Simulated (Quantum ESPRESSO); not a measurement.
Crystal: CuAu.

```
Au Cu
1.0
     1.44306    0.83315    4.25617
    -1.44306    0.83315    4.25617
     0.00000   -1.66630    4.25617
Au Cu
1 1
Direct
  0.00000 0.00000 0.00000
  0.50000 0.50000 0.50000
```

The cell comes from a database or a generator and needn't be the stable form of this composition.

- Program: Quantum ESPRESSO 7.5
- Task: single point
- Functional: PBEsol
- Potentials or basis: GBRV 1.5 PBEsol
- Cutoff: 762 eV
- Density cutoff: 6095 eV
- k mesh: 11 × 11 × 11
- Occupations: fermi-dirac, width 0.05 eV
- Spin: no spin polarisation

On this cell: pressure -8.4 GPa; largest force under 0.003 eV/Å; band gap on the k mesh none (metal or under the smearing width).

The same run follows on a disturbed copy (atoms moved at random, drawn with an rms of 0.05 Å):

```
Au Cu
1.0
     1.44306    0.83315    4.25617
    -1.44306    0.83315    4.25617
     0.00000   -1.66630    4.25617
Au Cu
1 1
Direct
  0.99828 0.01213 0.98768
  0.50074 0.50143 0.49993
```

**Question.** What changes?

**Answer.** The energy (extrapolated to zero smearing) moves by +1.0 meV/atom; pressure -8.3 GPa; largest force 0.127 eV/Å; band gap on the k mesh none (metal or under the smearing width).

Forces on the atoms (eV/Å):
```
Au   0.035 -0.050  0.111
Cu  -0.035  0.050 -0.111
```

Stress tensor (GPa, compression positive):
```
-8.84 -0.01  0.05
-0.01 -8.90 -0.02
 0.05 -0.02 -7.26
```

Of two timed runs behind this (PBEsol single point; inputs of 2 atoms), the shorter needed 2.2 min of wall time and the longer 9.3 min, on 2 MPI ranks of Arm Neoverse V1. Launch command of the longer: `OMP_NUM_THREADS=1 mpirun -n 2 pw.x -nk 2 -in pw.in > pw.out`. The hosts were shared with other jobs, which can slow a run.
